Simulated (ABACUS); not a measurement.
# Mo (Im-3m) in ABACUS: relaxation of cell and atoms with HLE16

Aim: the relaxation of cell and atoms of Mo with HLE16.

Program: ABACUS 3.10.1. These are calculated values, not measurements. Logs are shortened: lines on timing, memory, paths and dates and some standing lists are left out, and cuts for length are marked.

### Step 1. The crystal as given

The structure is cubic, space group Im-3m (No. 229). Conventional cell: a = 3.168 Å, b = 3.168 Å, c = 3.168 Å, α = 90.00°, β = 90.00°, γ = 90.00°. Around Mo (site symmetry m-3m) lie 8 Mo at 2.74 Å.

### Step 2. Relaxation of cell and atoms, HLE16

Contents of INPUT:

```
INPUT_PARAMETERS
suffix              Mo
calculation         cell-relax
basis_type          pw
pseudo_dir          ./
symmetry            1
dft_functional      GGA_XC_HLE16
ecutwfc             40
pseudo_rcut         10
nspin               1
nbands              11
ks_solver           dav
smearing_method     fd
smearing_sigma      0.00367493
scf_thr             1e-08
scf_nmax            100
mixing_type         broyden
mixing_beta         0.7
cal_force           1
cal_stress          1
ecutrho             320
relax_nmax          40
force_thr_ev        0.005
relax_method        cg
out_stru            1
stress_thr          1
kpar                4
```

Contents of STRU:

```
ATOMIC_SPECIES
Mo 95.9500 mo_pbe_v1.uspp.F.UPF

LATTICE_CONSTANT
1.8897261246

LATTICE_VECTORS
-1.5838089719 1.5838089719 1.5838089719
1.5838089719 -1.5838089719 1.5838089719
1.5838089719 1.5838089719 -1.5838089719

ATOMIC_POSITIONS
Direct

Mo
0.0
1
0.0000000000 0.0000000000 0.0000000000 1 1 1
```

Contents of KPT:

```
K_POINTS
0
Gamma
10 10 10 0 0 0
```

Potentials or basis: GBRV ultrasoft 1.5 PBE, plane waves.

Started as:

```
> OMP_NUM_THREADS=1 mpirun -np 4 abacus > log
```

running log:

```text
ABACUS v3.10.1

               Atomic-orbital Based Ab-initio Computation at UStc

 ------------------------------------------------------------------------------------

 READING GENERAL INFORMATION
                           global_out_dir = OUT.Mo/
                           global_in_card = INPUT
                               pseudo_dir = ./
                              orbital_dir =
                                    DSIZE = 4
                                    GSIZE = 1

 READING UNITCELL INFORMATION
                                    ntype = 1
                  lattice constant (Bohr) = 1.88973
              lattice constant (Angstrom) = 1

 READING ATOM TYPE 1
                               atom label = Mo
                      L=0, number of zeta = 1
                      L=1, number of zeta = 1
                      L=2, number of zeta = 1
             number of atom for this type = 1

                        TOTAL ATOM NUMBER = 1
DIRECT COORDINATES
    atom                   x                   y                   z     mag                  vx                  vy                  vz
taud_Mo1            0.0000000000        0.0000000000        0.0000000000  0.0000        0.0000000000        0.0000000000        0.0000000000

                          Volume (Bohr^3) = 107.242
                             Volume (A^3) = 15.8916

 Lattice vectors: (Cartesian coordinate: in unit of a_0)
             -1.58381            +1.58381            +1.58381
             +1.58381            -1.58381            +1.58381
             +1.58381            +1.58381            -1.58381
 Reciprocal vectors: (Cartesian coordinate: in unit of 2 pi/a_0)
                   +0           +0.315695           +0.315695
            +0.315695                  +0           +0.315695
            +0.315695           +0.315695                  +0
 The esolver type has been set to : ksdft_pw

                PAO radial cut off (Bohr) = 10

 Read in pseudopotential file is mo_pbe_v1.uspp.F.UPF
                     pseudopotential type = US
          exchange-correlation functional = PBE
                 nonlocal core correction = 1
                        valence electrons = 14
                                     lmax = 2
                           number of zeta = 5
                     number of projectors = 6
                           L of projector = 0
                           L of projector = 0
                           L of projector = 1
                           L of projector = 1
                           L of projector = 2
                           L of projector = 2
 XC functional updated to : GGA_XC_HLE16
          exchange-correlation functional = GGA_XC_HLE16
     initial pseudo atomic orbital number = 13

 SETUP THE ELECTRONS NUMBER
            electron number of element Mo = 14
      total electron number of element Mo = 14
            AUTOSET number of electrons:  = 14
                           occupied bands = 7
                                   NBANDS = 11
                                   NLOCAL = 9

%%%%%%%%%%%%%%%%%%%%%%%%%%%%%%%%%%%%%%%%%%%%%%%%%%%%%%%%%%%%%%%%%%%%%%%%%%%%%%%%%%%%%%%%%%%%%%%%%%%%%%%%%%
 Warning: the number of valence electrons in pseudopotential > 6 for Mo: [Kr] 4d5 5s1
[... 67 lines left out ...]
                                    ibrav = 2
                                    IBRAV = 2
                                  BRAVAIS = BODY CENTERED CUBIC
                       LATTICE CONSTANT A = 3.16762
Original cell was already a primitive cell.
                        ROTATION MATRICES = 48
              PURE POINT GROUP OPERATIONS = 48
                   SPACE GROUP OPERATIONS = 48
                              POINT GROUP = O_h
               POINT GROUP IN SPACE GROUP = O_h

 SETUP K-POINTS
                                    nspin = 1
                   Input type of k points = Monkhorst-Pack(Gamma)
                                   nkstot = 1000
                       right hand lattice = 1
(for reciprocal lattice: )
                             BRAVAIS TYPE = 3
                     BRAVAIS LATTICE NAME = 03. Cubic F (face-centered)
                                    ibrav = 3
                       right hand lattice = 1
(for k-lattice: )
                             BRAVAIS TYPE = 3
                     BRAVAIS LATTICE NAME = 03. Cubic F (face-centered)
                                    ibrav = 3
                       right hand lattice = 1
                        ROTATION MATRICES = 48
                               nkstot_ibz = 47
K-POINTS REDUCTION ACCORDING TO SYMMETRY
     IBZ    DIRECT_X    DIRECT_Y    DIRECT_Z  WEIGHT  ibz2bz
       1  0.00000000  0.00000000  0.00000000  0.0010       0
       2 -0.10000000  0.10000000  0.00000000  0.0120       1
       3 -0.20000000  0.20000000  0.00000000  0.0120       2
       4 -0.30000000  0.30000000  0.00000000  0.0120       3
       5 -0.40000000  0.40000000  0.00000000  0.0120       4
       6  0.50000000  0.50000000  0.00000000  0.0060       5
[... 22 lines left out ...]
      29  0.50000000  0.40000000  0.20000000  0.0480     156
      30  0.50000000  0.30000000  0.30000000  0.0240     157
[... 17 further k points ...]

                               nkstot now = 47
[... K-POINTS DIRECT COORDINATES: 47 rows ...]

           k-point number in this process = 12
       minimum distributed K point number = 11
[... stars of the k points ...]

[... K-POINTS CARTESIAN COORDINATES: 12 rows ...]

[... K-POINTS DIRECT COORDINATES: 12 rows ...]

 SETUP PLANE WAVES FOR WAVE FUNCTIONS
     energy cutoff for wavefunc (unit:Ry) = 40
              fft grid for wave functions = [ 24, 24, 24 ]
                    number of plane waves = 791
                         number of sticks = 117

 PARALLEL PW FOR WAVE FUNCTIONS
     PROC   COLUMNS(POT)             PW
        1            117            791
 --------------- sum -------------------
        1            117            791

 SETUP NONLOCAL PSEUDOPOTENTIALS IN PLANE WAVE BASIS
 Mo non-local projectors:
 projector 1 L=0
 projector 2 L=0
 projector 3 L=1
 projector 4 L=1
 projector 5 L=2
 projector 6 L=2
      TOTAL NUMBER OF NONLOCAL PROJECTORS = 18

 Init Non-Local PseudoPotential table :
 Init Non-Local-Pseudopotential done.

                                     npwx = 464

 Make real space PAO into reciprocal space.
       max mesh points in Pseudopotential = 711
     dq(describe PAO in reciprocal space) = 0.01
                                    max q = 1272

 number of pseudo atomic orbitals for Mo is 5
WARNING: norm of atomic wavefunction # 3 of atomic type Mo is 0.999994, renormalized
WARNING: norm of atomic wavefunction # 4 of atomic type Mo is 0.999746, renormalized
WARNING: norm of atomic wavefunction # 5 of atomic type Mo is 0.988774, renormalized

 -------------------------------------------
 STEP OF RELAXATION : 1
 -------------------------------------------
                                 init_chg = atomic

 PW ALGORITHM --------------- ION=   1  ELEC=   1--------------------------------

 Notice: Threshold on eigenvalues was too large.
 hsover_error=0.14 > DRHO=0.0195836
 Origin diag ethr = 0.01
 New diag ethr = 0.000139883
[... 372 lines left out ...]
 Largest gradient in stress is 128.433619 kbar.
 Threshold is 1.000000 kbar.

 Relaxation is not converged yet!
Too many Brent steps, let's do next CG step
DIRECT COORDINATES
    atom                   x                   y                   z     mag                  vx                  vy                  vz
taud_Mo1            0.0000000000        0.0000000000        0.0000000000  0.0000        0.0000000000        0.0000000000        0.0000000000

                          Volume (Bohr^3) = 64.034636
                             Volume (A^3) = 9.488943
[... 423 lines left out ...]
 Largest gradient in stress is 0.738937 kbar.
 Threshold is 1.000000 kbar.

 Relaxation is converged!

 --------------------------------------------
 !FINAL_ETOT_IS -1957.9651389488683435 eV
 --------------------------------------------
```

Run time: 28 s. Hardware: 4 MPI ranks of Intel Xeon Platinum 8488C (Sapphire Rapids), shared host; peak memory 0.36 GiB.

Results:

- Free energy: -1957.9651 eV
- Relaxed volume: 12.72 Å³/atom
- Relaxed cell: a = 2.547 Å, b = 2.547 Å, c = 2.547 Å, α = 109.47°, β = 109.47°, γ = 109.47°
- Space group after relaxing (to 0.05 Å): Im-3m (No. 229)
- Energy gained by relaxing: 627.4 meV/atom
- Ionic steps: 8
- Pressure after relaxing: 0.1 GPa
- Band gap on the k mesh: none (metal or under the smearing width)

Step by step:
| step | energy change (eV) | largest force (eV/Å) | pressure (GPa) | volume (Å³) |
| --- | --- | --- | --- | --- |
| 1 | 0.0000 | 0.0000 | -51.57 | 15.89 |
| 2 | 9.4739 | 0.0000 | 873.13 | 6.55 |
| 3 | -0.5558 | 0.0000 | -23.12 | 13.66 |
| 4 | -0.6080 | 0.0000 | -12.84 | 13.20 |
| 5 | 0.9581 | 0.0000 | 196.78 | 9.49 |
| 6 | -0.6273 | 0.0000 | -0.88 | 12.76 |
| 7 | -0.6274 | 0.0000 | 0.12 | 12.72 |
| 8 | -0.6274 | 0.0000 | 0.07 | 12.72 |

Final structure:
```yaml
crystal:
  lattice:
    - [-1.47068, 1.47068, 1.47068]
    - [1.47068, -1.47068, 1.47068]
    - [1.47068, 1.47068, -1.47068]
  atoms:
    - { symbol: Mo, position: [0.00000, 0.00000, 0.00000] }
```

Caveat: the volume moved by over 15 %; the potentials were made for a functional far from this one; the potentials were made for another functional, which shifts forces and pressure.
